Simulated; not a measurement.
# Pressure against volume: AgI

```
CELL_PARAMETERS angstrom
0.00000 3.03350 3.03350
3.03350 0.00000 3.03350
3.03350 3.03350 0.00000
ATOMIC_POSITIONS crystal
Ag 0.00000 0.00000 0.00000
I 0.50000 0.50000 0.50000
```

The conventional cell has a = 6.067 Å, b = 6.067 Å, c = 6.067 Å, α = 90.00°, β = 90.00°, γ = 90.00°. Ag (atom 1) is surrounded by 6 I at 3.03 Å. I (atom 2) is surrounded by 6 Ag at 3.03 Å.

The cell is COD entry 1509386, as deposited and not checked against the literature; nothing was relaxed.

Spin–orbit coupling is left out, though it moves levels of the heavy atoms by tenths of an eV or more.

Levels of theory: DFT, PBEsol, all-electron LAPW, scalar-relativistic; DFT, PBEsol, PAW with the program's default frozen-core files, scalar-relativistic.

For LAPW: a Γ-centred 8×8×8 k mesh, Fermi–Dirac smearing of 0.02 eV, basis error target 0.25 meV/atom, no spin polarisation. PAW takes a cutoff of 420 eV at this cell (files made with PBE, cores remade for this functional). The runs share mesh, smearing and spin set-up. Plane-wave (PAW) pressures include the program's estimate of the Pulay term.

The cell above is scaled evenly, with fractional coordinates and shape held.

**Question.** Estimate the equilibrium volume and bulk modulus that full-potential LAPW gives for this fixed shape.

**Answer.** V0 = 26.81 Å³/atom, B0 = 47 GPa, B0′ = 5.5, from a third-order Birch–Murnaghan fit to these pressures:
```csv
V/V(cell),V (Å³/atom),"P, LAPW (GPa)","P, PAW (GPa)","gap on the k mesh, LAPW (eV)"
0.9400,26.240,1.07,1.06,0.32
0.9405,26.254,1.04,1.03,0.32
0.9600,26.798,0.02,0.01,0.38
0.9700,27.077,-0.46,-0.47,0.41
0.9800,27.356,-0.90,-0.91,0.44
0.9900,27.635,-1.31,-1.32,0.47
1.0000,27.915,-1.70,-1.71,0.50
1.0100,28.194,-2.06,-2.07,0.52
1.0200,28.473,-2.40,-2.41,0.55
1.0300,28.752,-2.72,-2.72,0.58
1.0400,29.031,-3.01,-3.02,0.60
1.0600,29.590,-3.54,-3.55,0.65
```

PAW's V0 lies -0.02 % from the all-electron value and its B0 0.1 %. Symmetry fixes shape and coordinates here, so this is the relaxed modulus.

Timing: 24 timed runs behind this (inputs of 2 atoms) took 2.2 to 19 s of wall time each (median 7.4 s), on one thread of various Arm Neoverse and Intel Xeon processors. Launch command: `dft run input.yaml --threads 1 --pin off --max-ram 3072MiB --backend cpu --events-out ev --progress --plain --runs-dir out`. The hosts were shared, so the times are rough. The program was a development build.
